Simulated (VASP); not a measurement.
Input of a VASP 6.6.1 run:

File INCAR:

```
SYSTEM = Hf2N
ALGO = Normal
EDIFF = 1E-6
ENCUT = 520
GGA = PE
ISIF = 2
ISMEAR = 0
LASPH = .TRUE.
LCHARG = .TRUE.
LELF = .TRUE.
LREAL = .FALSE.
LVHAR = .TRUE.
LWAVE = .FALSE.
NBANDS = 34
NELM = 100
PREC = Accurate
SIGMA = 0.1
```

The input KPOINTS:

```
k-points
0
G
  1 1 1
  0 0 0
```

The input POSCAR:

```
Hf2N
1.0
    5.6557091648      0.0000000000      0.0000000000
    0.0000000000      5.6557091648      0.0000000000
    0.0000000000      0.0000000000      3.1574344954
Hf N
4 2
Direct
    0.2916477499      0.2916477499      0.0000000000
    0.7083522501      0.7083522501      0.0000000000
    0.7916477499      0.2083522501      0.5000000000
    0.2083522501      0.7916477499      0.5000000000
    0.0000000000      0.0000000000      0.0000000000
    0.5000000000      0.5000000000      0.5000000000
```

Potentials or basis: VASP PAW PBE potentials, release 64 (Hf_pv, N).

Launch:

```bash
$ cat potpaw_PBE.64/Hf_pv/POTCAR potpaw_PBE.64/N/POTCAR > POTCAR
$ mpirun -np 1 vasp_gam > vasp.out
```

Predict the pressure.

-0.4 GPa.

Predict the largest force.

0.055 eV/Å.

Stress tensor (GPa, compression positive):
```
-1.04  0.00  0.00
 0.00 -1.04  0.00
 0.00  0.00  0.83
```

Caveat: the k mesh is coarse (spacing up to 1.99 Å⁻¹), so the values aren't converged.

Run time: the PBE single point behind this (6 atoms in its input) took 10 s (wall time) on one MPI rank of AMD EPYC 7R13 (Zen 3). The host was shared with other jobs.
